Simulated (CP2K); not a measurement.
Ac2O3 under changes of volume

One of the cells (18.528 Å³/atom); the others are scaled copies at fixed shape and fractional positions:

```xyz
5
Lattice="4.1070 0.0000 0.0000 -2.0535 3.5568 0.0000 0.0000 0.0000 6.3417" Properties=species:S:1:pos:R:3 pbc="T T T"
Ac    2.0535    1.1856    4.8514
Ac    0.0000    2.3712    1.4903
O     2.0535    1.1856    2.3464
O     0.0000    2.3712    3.9953
O     0.0000    0.0000    0.0000
```

```yaml
Program: CP2K 2026.2
Functional: PBE
Potentials_or_basis: AcPP1_POTENTIALS Ac GTH-PBE-q11; POTENTIAL_UZH O GTH-PBE-q6; DZVP-MOLOPT-GTH, TZVP-MOLOPT-PBE-GTH basis
Density_cutoff: 8163 eV
k_mesh: 8 × 8 × 4
Occupations: fermi-dirac, width 0.05 eV
Spin: no spin polarisation
```

```tsv
volume (Å³/atom)	energy over the lowest point (meV/atom)	pressure (GPa)	gap on the mesh (eV)	largest force (eV/Å)
17.438	16.23	6.4	3.46	1.327
17.801	4.94	3.6	3.44	1.471
18.164	0.00	1.1	3.43	1.604
18.528	?	?	?	?
18.891	5.16	-3.2	3.39	1.841
19.254	14.57	-5.1	3.37	1.947
```

What does the run at 18.528 Å³/atom give?

Energy over the lowest point 0.14 meV/atom; pressure -1.2 GPa; gap on the mesh 3.41 eV; largest force 1.727 eV/Å.

Worked out: A Birch-Murnaghan fit of order 3 (a polynomial in V^(-2/3)) to the other rows has its minimum at 18.33 Å³/atom with B0 = V·E''(V) = 114 GPa and B' = 4.8 at fixed shape and positions, which overstates the stiffness. It gives 0.16 meV/atom at 18.528 Å³/atom, against the run's 0.14, and -dE/dV = -1.2 GPa, against -1.2. A straight line through the other rows of the gap, of slope -0.898 eV per unit of ln V, gives 3.41 eV, against the run's 3.41.

Energies are extrapolated to zero smearing.

Caveats: spin-orbit coupling is left out, which moves the levels of the heavy elements; the basis of atomic orbitals isn't converged, which shifts pressures, moduli and gaps; forces of over 1 eV/Å show positions far from the minimum, so gaps and moduli don't describe the material at rest.

A mesh can miss the band edges.

Time and hardware: 6 timed runs behind this (PBE single point; inputs of 5 atoms) took 76 s to 1.8 min of wall time each (median 83 s), on 2 threads of Arm Neoverse V1. Launch command: `OMP_NUM_THREADS=2 cp2k.psmp -i ac2o3_eos.inp -o ac2o3_eos.out`. The hosts were shared with other jobs.
